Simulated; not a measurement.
# CrB4 (Immm): further runs

One crystal, CrB4, is run at these levels: r2SCAN+U; tasks: density of states.

Program: an electronic-structure code. These are calculated values, not measurements. Logs are shortened: lines on timing, memory, paths and dates and some standing lists are left out, and cuts for length are marked.

## Step 1: The structure

It takes space group Immm (No. 71, orthorhombic). Conventional cell: a = 2.872 Å, b = 4.748 Å, c = 5.486 Å, α = 90.00°, β = 90.00°, γ = 90.00°. Cr (site symmetry mmm) has 12 B at 2.10 to 2.22 Å as nearest neighbours. B (site symmetry m) has 4 B at 1.71 to 1.85 Å as nearest neighbours.

## Step 2: Density of states, r2SCAN+U, collinear spin, ferromagnetic start

The input, input.yaml:

```yaml
crystal:
  lattice:
    - [-1.43585, 2.3741, 2.7428]
    - [1.43585, -2.3741, 2.7428]
    - [1.43585, 2.3741, -2.7428]
  atoms:
    - { symbol: Cr, position: [0.0, 0.0, 0.0], spin: 3.0 }
    - { symbol: B, position: [0.5374, 0.3441, 0.1933] }
    - { symbol: B, position: [0.4626, 0.6559, 0.8067] }
    - { symbol: B, position: [0.8492, 0.6559, 0.1933] }
    - { symbol: B, position: [0.1508, 0.3441, 0.8067] }
hamiltonian:
  xc: r2scan
  pseudopotentials: { kind: paw }
  hubbard: { sites: [{ species: Cr, l: d, u_eff: 3.0 }] }
magnetization:
  spin_polarized: true
kpoints:
  mp_grid: { grid: [8, 8, 8] }
scf:
  occupations: { method: fermi_dirac, width: 0.05 }
  n_extra_bands: 12
output:
  forces: true
  stress: true
  eigenvalues: true
  dos: { projected: false, de: 0.05, nscf_kmesh: { grid: [12, 12, 12] } }
  write_density: true
  write_potential: true
  elf: true
  volumetric_format: npy
```

Potentials or basis: built-in PAW.

Launch:

```bash
$ dft run input.yaml --threads 2 --pin off --max-ram 5632MiB --backend cpu --events-out ev --progress --plain --runs-dir out
```

Standard output:

```text
Warning: RAYON_NUM_THREADS=2 ignored (pool sized by the plan → 2); use --threads N
Cr: projections on atomic orbitals take those of the free atom [Ne] 3s2 3p6 3d5 4s1, of charge +0.00 (hamiltonian.pseudopotentials.projection_atoms); the dataset's partial waves leave at most 7.0e-7 of an orbital's norm unspanned inside its sphere
B: projections on atomic orbitals take those of the free atom [He] 2s2 2p1, of charge +0.00 (hamiltonian.pseudopotentials.projection_atoms); the dataset's partial waves leave at most 3.0e-9 of an orbital's norm unspanned inside its sphere
scf.n_extra_bands = 12 over 13 filled bands (N_el = 26.0): the run solves 25 bands
Engine: dft, aarch64-unknown-linux-gnu
Pseudopotentials: kind: paw
Pseudopotential: Cr, paw, valence charge 14, recommended cutoff 500 eV (meta_gga), Cr.paw
Pseudopotential: B, paw, valence charge 3, recommended cutoff 500 eV (meta_gga), B.paw
Functional definition: r2SCAN
  parameter k0 = 0.174
  parameter k1 = 0.065
  parameter a1 = 4.9479
  exchange = r2scan_x(k0 = k0, k1 = k1, a1 = a1)
  correlation = r2scan_c
Crystal: 5 atoms, lattice volume = 37.399 Å³
Basis set: ecut = 500 eV, 947 PW (Γ), exchange–correlation on 120×120×120 points (64 copies of the dense FFT grid, shifted against one another)
Bands: 25, of which v1, the nominal top of the filled ones, is band 13 counted from 1 (12 counted from 0)
Symmetry: 8 space group operations
Space group: Immm (ITA 71), of the structure as read, at distance tolerance 3.3e-5 Å
Magnetic group: BNS 71.533 (UNI 631), of the structure as read, at distance tolerance 3.3e-5 Å
k-points: 95 of 512
Non-local potential: Cr, projectors of the file, l = 0: 3, l = 1: 2, l = 2: 3, l = 3: 1
Non-local potential: B, projectors of the file, l = 0: 2, l = 1: 2, l = 2: 1
PAW form: soft (Blöchl's): semilocal exchange-correlation on the pseudo side does not see the compensation charge
PAW frozen core: Cr, regenerated for the run's functional (the file was generated under x = pbe(κ = 0.804, μ = 0.2195149727645171), c = pbe(β = 0.06672455060314922))
PAW frozen core: B, regenerated for the run's functional (the file was generated under x = pbe(κ = 0.804, μ = 0.2195149727645171), c = pbe(β = 0.06672455060314922))
PAW one-centre angular grid: Cr, 590 points (default); XC on 160 Gauss nodes
PAW one-centre angular grid: B, 302 points (default); XC on 160 Gauss nodes
Initial density: superposition of atomic densities (chi_scale 0.1, normalization cell)
Starting moments: Σ|m| = 3 μB on 1 of 5 sites
Initial wavefunctions: pseudopotential atomic-orbital guess
Functional: x = r2scan, c = r2scan; τ floored in thin density (d = 2e-4 eV/Å³)
SCF iter   1: F=—  HF=-4010.643490 eV  |F-HF|=—  |Δ(HF+E_count)|=         —  Δρ=2.22e-1 (↑2.22e-1 ↓6.91e-2)  dr2=3.35e1  dr2_τ=4.53e-1  dr2_m=3.21e0  M=1.256 μB ∫|m|=1.843 μB  β_m=0.30  ethr=3.10e-3  ⟨swp⟩=5.9  Hψ=21379  notcnv=0  defer=9
preconditioner: auto → Kerker (q_TF=auto, 2.568 Å⁻¹)  [metal: Δε(μ)=0.014 eV  Ē_g=14.743 eV  σ=0.050 eV  W_gap=0.07  n_scr=14 (ndim 8)  ℏωp=25.8 eV  f_vac=0.000  D(μ)=1.25/eV (n_scr^D=6)]
spin=Collinear: Kerker preconditioning applied to the charge; magnetization (m = ρ↑ − ρ↓) channel mixes plain (no charge-response kernel on spin).
SCF iter   2: F=—  HF=-4006.368179 eV  |F-HF|=—  |Δ(HF+E_count)|=    4.28e0  Δρ=4.84e-2 (↑4.84e-2 ↓4.26e-2)  dr2=2.09e0  dr2_τ=2.67e-2  dr2_m=2.89e-1  M=1.658 μB ∫|m|=2.676 μB  β_m=0.30  ethr=3.10e-3  ⟨swp⟩=3.0  Hψ=11599  notcnv=0  defer=804  κ⁻¹=1.0e0(r=1)
SCF iter   3: F=—  HF=-4006.280671 eV  |F-HF|=—  |Δ(HF+E_count)|=   8.75e-2  Δρ=3.44e-2 (↑2.31e-2 ↓3.44e-2)  dr2=5.29e-1  dr2_τ=1.44e-2  dr2_m=1.27e-1  M=1.615 μB ∫|m|=2.732 μB  β_m=1.00  ethr=3.10e-3  ⟨swp⟩=2.2  Hψ=7140  notcnv=0  defer=824  κ⁻¹=2.4e-3(r=2)
SCF iter   4: F=—  HF=-4006.511924 eV  |F-HF|=—  |Δ(HF+E_count)|=   2.31e-1  Δρ=9.23e-3 (↑9.23e-3 ↓5.67e-3)  dr2=5.44e-2  dr2_τ=1.61e-3  dr2_m=7.04e-3  M=1.548 μB ∫|m|=2.775 μB  β_m=0.30  ethr=2.03e-3  ⟨swp⟩=2.4  Hψ=8339  notcnv=0  defer=834  κ⁻¹=1.8e-4(r=3)
SCF iter   5: F=—  HF=-4006.555677 eV  |F-HF|=—  |Δ(HF+E_count)|=   4.38e-2  Δρ=7.14e-3 (↑4.99e-3 ↓7.14e-3)  dr2=7.28e-2  dr2_τ=4.89e-4  dr2_m=3.64e-3  M=1.544 μB ∫|m|=2.762 μB  β_m=1.20  ethr=2.09e-4  ⟨swp⟩=2.7  Hψ=8272  notcnv=0  defer=851
Mixer restart at iter 5: flushing history
spin-set hold released at iteration 5 (site moments contracting): the magnetisation degrees of freedom join the quasi-Newton model from the next iteration; the mixer history was flushed
SCF iter   6: F=—  HF=-4006.575659 eV  |F-HF|=—  |Δ(HF+E_count)|=   2.00e-2  Δρ=4.28e-3 (↑3.34e-3 ↓4.28e-3)  dr2=3.66e-2  dr2_τ=1.03e-4  dr2_m=2.60e-4  M=1.545 μB ∫|m|=2.747 μB  β_m=1.20  ethr=2.09e-4  ⟨swp⟩=2.1  Hψ=6275  notcnv=0  defer=842  κ⁻¹=1.0e0(r=1)
SCF iter   7: F=—  HF=-4006.605097 eV  |F-HF|=—  |Δ(HF+E_count)|=   2.94e-2  Δρ=2.83e-3 (↑2.83e-3 ↓2.49e-3)  dr2=6.24e-3  dr2_τ=8.76e-5  dr2_m=1.30e-3  M=1.548 μB ∫|m|=2.648 μB  β_m=1.20  ethr=1.41e-4  ⟨swp⟩=2.9  Hψ=7332  notcnv=0  defer=841  κ⁻¹=7.6e-2(r=2)
SCF iter   8: F=—  HF=-4006.613106 eV  |F-HF|=—  |Δ(HF+E_count)|=   8.01e-3  Δρ=1.94e-3 (↑1.94e-3 ↓1.28e-3)  dr2=3.21e-3  dr2_τ=2.90e-5  dr2_m=2.18e-4  M=1.542 μB ∫|m|=2.584 μB  β_m=1.20  ethr=2.40e-5  ⟨swp⟩=2.9  Hψ=8050  notcnv=0  defer=846  κ⁻¹=1.7e-2(r=3)
[... 8 lines left out ...]
SCF iter  17: F=-4006.623811 eV  HF=-4006.623811 eV  |F-HF|=2.64e-8  |Δ(HF+E_count)|=   3.53e-7  Δρ=4.33e-6 (↑3.95e-6 ↓4.33e-6)  dr2=1.28e-8  dr2_τ=2.58e-10  dr2_m=7.08e-10  M=1.507 μB ∫|m|=2.408 μB  ethr=2.55e-10  ⟨swp⟩=8.5  Hψ=22934  notcnv=0
SCF 1 converged in 17 iterations: F = -4006.623811 eV  dr2 = 1.28e-8
Initial density: read from a saved state, or passed on in memory by an earlier SCF of this step, an earlier step, the calling program or the single point that the run made first
Starting moments: Σ|m| = 3 μB on 1 of 5 sites; this step starts from the density that it was given
Initial wavefunctions: those read from a saved state, or passed on in memory by an earlier step or the calling program
iter 1 solved again at ethr=4.91e-11 eV; its pass at ethr=3.85e-6 eV (dr2=1.28e-8 eV) is discarded
SCF iter   1: F=-4006.623811 eV  HF=-4006.623811 eV  |F-HF|=2.64e-8  |Δ(HF+E_count)|=         —  Δρ=4.33e-6 (↑3.95e-6 ↓4.33e-6)  dr2=1.28e-8  dr2_τ=2.58e-10  dr2_m=7.08e-10  M=1.507 μB ∫|m|=2.408 μB  ethr=4.91e-11  ⟨swp⟩=1.0  Hψ=22815  notcnv=0
preconditioner: auto → Kerker (q_TF=auto, 2.568 Å⁻¹)  [metal: Δε(μ)=0.039 eV  Ē_g=14.165 eV  σ=0.050 eV  W_gap=0.19  n_scr=14 (ndim 8)  ℏωp=25.8 eV  f_vac=0.000  D(μ)=0.77/eV (n_scr^D=4)]
spin=Collinear: Kerker preconditioning applied to the charge; magnetization (m = ρ↑ − ρ↓) channel mixes plain (no charge-response kernel on spin).
SCF iter   2: F=-4004.439116 eV  HF=-4006.909075 eV  |F-HF|=2.47e0  |Δ(HF+E_count)|=   2.85e-1  Δρ=3.92e-2 (↑3.77e-2 ↓3.92e-2)  dr2=2.63e0  dr2_τ=1.60e-2  dr2_m=1.74e-3  M=-0.003 μB ∫|m|=0.135 μB  ethr=3.85e-6  ⟨swp⟩=1.0  Hψ=27659  notcnv=0
SCF iter   3: F=-4006.595651 eV  HF=-4006.598739 eV  |F-HF|=3.09e-3  |Δ(HF+E_count)|=   3.10e-1  Δρ=2.99e-3 (↑1.05e-3 ↓2.99e-3)  dr2=3.46e-3  dr2_τ=7.61e-5  dr2_m=6.68e-4  M=-0.021 μB ∫|m|=0.131 μB  ethr=4.62e-6  ⟨swp⟩=1.0  Hψ=16612  notcnv=0
an SCF towards the filling of the open d shells in which the orbitals that avoid the neighbouring atoms hold both spins ahead of the others, with the run's symmetry operations kept, reached no lower state that the run goes on to. This is no proof of a minimum
this state was not tested for a lower state beside it, because the mixer in use, unlike msr1, does not test its closes by its own steps (another_mixer; see scf.mixing.algorithm and scf.lower_state_search)
NSCF: frozen V_eff on 280 k-points
SCF converged after 17 iterations
Magnetization: 1.5065 μB (13.7533 up, 12.2467 down)
Absolute magnetization: 2.4083 μB (∫|ρ↑−ρ↓|, with the PAW one-centre terms)
Spin contamination: 0.1834 ħ² per cell (⟨S²⟩ above its minimum at these occupations)
Per-site moments (μB) at R_I (Å): [(1.6492217117817065, 0.8658001840691097), (-0.0624419935120864, 0.705544158), (-0.06244199351208637, 0.705544158), (-0.06244199351208626, 0.705544158), (-0.0624419935120863, 0.705544158)]
Free energy (F): -4006.623811 eV
Harris-Foulkes:  -4006.623811 eV  (|F-HF|=2.64e-8)
Internal energy: -4006.617305 eV  (E = F + TS)
E sigma→0 (E₀):  -4006.620558 eV
Entropy (-TS):   -0.006507 eV (-1.301 meV/atom)
Fermi energy:    13.999887 eV
--- Per-component energies (eV) ---
  E_band       = -166.238493
  E_kinetic    = 543.886967
  E_local      = -1799.568244  (includes V_loc(G=0)·N_el)
  E_nonlocal   = 125.765867
  E_hartree    = 787.241262
  E_xc         = -265.521833
  E_vxc        = -368.495076  (∫ρ·V_xc dr)
  E_hubbard    = 2.877912  (on-site DFT+U / exact-exchange correction)
  E_vhub       = -1.815233  (the Hubbard potential's part of the band-sum identity)
  E_paw        = -1524.705216  (= ΣΔE_a)
  E_vpaw       = -260.975950  (= ΣTr[D̂ρ^β])
  E_aug_tail   = 0.000213  (compensation charges beyond the density's cutoff)
  E_vtau       = 20.481606  (kinetic-family band-sum trace: ∫τ·v_τ [+ j·A + Jᵃ·Aᵃ] dr)
  E_ewald      = -1876.248138
  E_core_change = -0.346096  (= ΣΔE_core)
  E_smearing   = -0.006507  (= −TS)
  E_closure    = 0.000000  (closes the sum)
  Σ components = -4006.623811   (vs F -4006.623811, Δ=0.00e0)
--- Forces (eV/Å), atoms counted from 1 ---
  atom   1  Cr    -0.00000000    -0.00000000    -0.00000000
  atom   2  B      0.00000000     0.10652682    -0.71878419
  atom   3  B     -0.00000000    -0.10652682     0.71878419
  atom   4  B     -0.00000000     0.10652682     0.71878419
  atom   5  B      0.00000000    -0.10652682    -0.71878419
  max |Σ_I F_I| component: 1.39e-17 eV/Å
--- Stress (GPa, compression-positive) ---
       20.211521       0.000000       0.000000
        0.000000       7.401591      -0.000000
        0.000000      -0.000000      -0.235443
  P = ⅓ Tr σ = 9.1259 GPa (91.259 kbar)
--- Band table (eV; the first three rows and the last of 190) ---
  k-point 0 ↑: bands = ["-61.7715", "-32.0311", "-31.9622", "-31.8908", "-1.7324", "5.0818", "7.3321", "7.6932", "8.4623", "8.4670", "10.1403", "10.6967", "10.7045", "16.3952", "17.1904", "18.0551", "18.1635", "18.2097", "18.8081", "20.4103", "21.6089", "24.5966", "25.4645", "27.5285", "29.5426"]
  k-point 1 ↑: bands = ["-61.7686", "-32.0285", "-31.9884", "-31.8891", "-1.3932", "5.0483", "6.6489", "7.9802", "8.8245", "9.0249", "9.7530", "10.2743", "10.6559", "15.8545", "16.4905", "16.7783", "17.3455", "18.8433", "19.5561", "20.6713", "23.3511", "24.7945", "25.8236", "28.1146", "28.9161"]
  k-point 2 ↑: bands = ["-61.7624", "-32.0511", "-32.0222", "-31.8847", "-0.4184", "5.0820", "5.8307", "8.2996", "8.6550", "9.3080", "9.7931", "9.8790", "10.0579", "14.7351", "14.9333", "16.2838", "17.2890", "19.0583", "20.3825", "20.9809", "24.7518", "26.0452", "26.5566", "28.2653", "28.5565"]
  k-point 94 ↓: bands = ["-59.3040", "-29.7839", "-29.6558", "-29.0601", "1.9685", "2.1596", "3.4549", "5.2877", "11.1504", "12.7022", "13.2500", "13.6095", "14.1263", "15.7549", "16.6267", "16.7108", "16.7341", "22.8656", "23.5096", "24.2971", "24.6230", "25.2933", "26.4941", "27.2129", "27.9346"]
Occupation matrices written to <dir>
```

Wall time 62 s (2 threads of Arm Neoverse V2, shared host); peak memory 0.89 GiB.

What came out:

```
Free energy                          : -4006.6238 eV
Pressure                             : 9.1 GPa
Largest force                        : 0.727 eV/Å
Band gap on the k mesh               : none (metal or under the smearing width)
Net moment                           : 1.51 μB per cell
Absolute moment                      : 2.41 μB per cell
Site moments                         : Cr +1.65; B -0.06 μB
Density of states at the Fermi level : 0.83 states/eV per cell
```

Forces in eV/Å, atoms in the order of the input:
```
Cr   0.000  0.000  0.000
B    0.000  0.107 -0.719
B    0.000 -0.107  0.719
B    0.000  0.107  0.719
B    0.000 -0.107 -0.719
```

Levels at points of the mesh, in eV from the Fermi level:
Spin up:
```csv
k point,band 10,band 11,band 12,band 13,band 14,band 15,band 16,band 17,band 18,band 19
"(0.00, 0.00, 0.00)",-5.53,-3.86,-3.30,-3.30,2.40,3.19,4.06,4.16,4.21,4.81
"(0.00, 0.00, -0.50)",-5.35,-5.09,-3.23,-2.40,-0.91,0.89,1.75,4.36,4.46,6.19
"(0.00, -0.50, 0.00)",-5.68,-4.81,-4.17,-3.97,-1.24,1.84,2.42,2.81,6.12,6.78
"(0.00, -0.50, -0.50)",-4.02,-3.94,-3.24,-1.84,0.01,1.44,3.04,3.46,6.53,7.40
"(-0.50, -0.50, -0.50)",-2.72,-2.66,-2.18,-1.55,-1.47,-0.14,3.04,3.18,8.01,9.84
```
Spin down:
```csv
k point,band 9,band 10,band 11,band 12,band 13,band 14,band 15,band 16
"(0.00, 0.00, 0.00)",-5.22,-4.47,-2.46,-1.99,1.64,3.87,3.94,4.74
"(0.00, 0.00, -0.50)",-6.41,-5.14,-4.63,-0.90,0.45,0.58,3.97,4.45
"(0.00, -0.50, 0.00)",-5.82,-4.68,-4.24,-4.20,-0.86,3.45,3.83,4.11
"(0.00, -0.50, -0.50)",-3.47,-3.40,-3.00,-0.20,-0.08,1.20,3.86,4.21
"(-0.50, -0.50, -0.50)",-2.85,-1.30,-0.75,-0.39,0.13,1.76,2.63,2.71
```

States per cell in windows of 1 eV (zero at the Fermi level; states under -8 eV left out):
```tsv
from (eV)	up	down
-8.0	0.58	0.49
-7.0	0.76	0.63
-6.0	1.06	0.77
-5.0	1.49	1.21
-4.0	1.42	1.00
-3.0	0.84	0.65
-2.0	0.49	0.38
-1.0	0.33	0.46
0.0	0.29	0.62
1.0	1.10	0.46
2.0	1.35	0.97
3.0	0.48	1.62
4.0	0.12	1.03
5.0	0.42	0.29
6.0	0.76	0.74
7.0	0.77	0.85
```

Eigenvalues of the final occupation matrices:
| site | spin | trace | eigenvalues |
| --- | --- | --- | --- |
| site 1 | 1 | 3.51 | 0.54 0.54 0.68 0.80 0.96 |
| site 1 | 2 | 1.54 | 0.10 0.32 0.34 0.35 0.42 |

Caveat: the magnetic or orbital state may not be the lowest; a cell with one magnetic atom can't hold antiferromagnetic order, which such compounds often take; the PAW data sets come from PBE, with cores solved anew for the run's functional, which leaves a small shift of forces and pressure; the U is typed as a test and isn't derived for this compound. The state reached can hang on the start; a lower one may exist.

(Continued in part 2 of 3.)
